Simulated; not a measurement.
**Calculated 97Mo NMR of the central transition for MoH₈N₂O₄**

Cell: a computed structure from the Materials Project (it need not be an observed phase), atoms as given.

```cif
data_MoH8N2O4
_symmetry_space_group_name_H-M 'C2/m'
_symmetry_Int_Tables_number 12
_cell_length_a 12.1056
_cell_length_b 7.2047
_cell_length_c 7.9587
_cell_angle_alpha 90.000
_cell_angle_beta 116.410
_cell_angle_gamma 90.000
loop_
_atom_site_label
_atom_site_type_symbol
_atom_site_symmetry_multiplicity
_atom_site_Wyckoff_symbol
_atom_site_fract_x
_atom_site_fract_y
_atom_site_fract_z
H1 H 4 i 0.5312 0.0000 0.1828
H3 H 4 i 0.3317 0.0000 0.1045
H5 H 8 j 0.3868 0.1136 0.6172
H9 H 4 i 0.8678 0.0000 0.9153
H11 H 8 j 0.2029 0.1165 0.2936
H15 H 4 i 0.0657 0.0000 0.2329
Mo Mo 4 i 0.7917 0.0000 0.2487
N19 N 4 i 0.6128 0.0000 0.3042
N21 N 4 i 0.8496 0.0000 0.7723
O23 O 4 i 0.8967 0.0000 0.1444
O25 O 8 j 0.6720 0.7053 0.6135
O29 O 4 i 0.6456 0.0000 0.9985
```

One atom of each set is listed; the run and its k-mesh use a cell of 30 atoms with edges of 7.04, 7.04, 7.96 Å.

All values are calculated (DFT, r2SCAN, plane waves and PAW, scalar-relativistic, 500 eV cutoff, Γ-centred 4×4×3 k-points, Fermi–Dirac smearing 0.02 eV), not measured.

97Mo has I = 5/2 and Q = 255.0 mb (Pyykkö 2018); at 35.2 T its Larmor frequency is ν₀ = 100.2 MHz (from the bare nuclear moment; shielding lowers the observed one by a per cent or two). Only the quadrupole interaction is simulated: positions count from each site's isotropic chemical shift, and shift anisotropy, dipolar and J coupling are left out.

Simulated pattern of one Mo site (static powder, Gaussian broadening 20 kHz):

```json
{"offset (kHz)": "-682.4", "height": "0"}
{"offset (kHz)": "-636.7", "height": "10"}
{"offset (kHz)": "-591.1", "height": "29"}
{"offset (kHz)": "-545.4", "height": "30"}
{"offset (kHz)": "-499.7", "height": "31"}
{"offset (kHz)": "-454.1", "height": "33"}
{"offset (kHz)": "-408.4", "height": "35"}
{"offset (kHz)": "-362.7", "height": "37"}
{"offset (kHz)": "-317.1", "height": "40"}
{"offset (kHz)": "-271.4", "height": "43"}
{"offset (kHz)": "-225.7", "height": "47"}
{"offset (kHz)": "-180.1", "height": "52"}
{"offset (kHz)": "-134.4", "height": "60"}
{"offset (kHz)": "-88.7", "height": "74"}
{"offset (kHz)": "-43.0", "height": "97"}
{"offset (kHz)": "2.6", "height": "90"}
{"offset (kHz)": "48.3", "height": "100"}
{"offset (kHz)": "94.0", "height": "53"}
{"offset (kHz)": "139.6", "height": "33"}
{"offset (kHz)": "185.3", "height": "30"}
{"offset (kHz)": "231.0", "height": "27"}
{"offset (kHz)": "276.6", "height": "25"}
{"offset (kHz)": "322.3", "height": "9"}
{"offset (kHz)": "368.0", "height": "0"}
```

Q: Which |C_Q| and η does the pattern imply?

A: The pattern spans 945 kHz before broadening and its centre of gravity is at -127 kHz, which fixes P_Q; the places of the horns and steps fix η. That gives P_Q = 46.0 MHz, |C_Q| = 41.2 MHz and η = 0.86. The sign of C_Q can't be read from the pattern.

At this cell the principal stresses reach 6 GPa in size with r2SCAN, which can matter for small gradients. The largest force is 1.4 eV/Å, so the atoms aren't at the calculated equilibrium and relaxing them would move these values. Without spin–orbit coupling (the program notes it for Mo) the gradients can shift by some per cent, and by up to a factor of two, as the program warns.

Timing: the run behind this (30 atoms in its input) needed 78 s of wall time on one thread of Intel Xeon Platinum 8375C (Ice Lake). The command was `dft run input.yaml --threads 1 --pin off --max-ram 2560MiB --backend cpu --events-out ev --progress --plain --runs-dir out`. The host was shared, so the time is rough. The program was a development build.
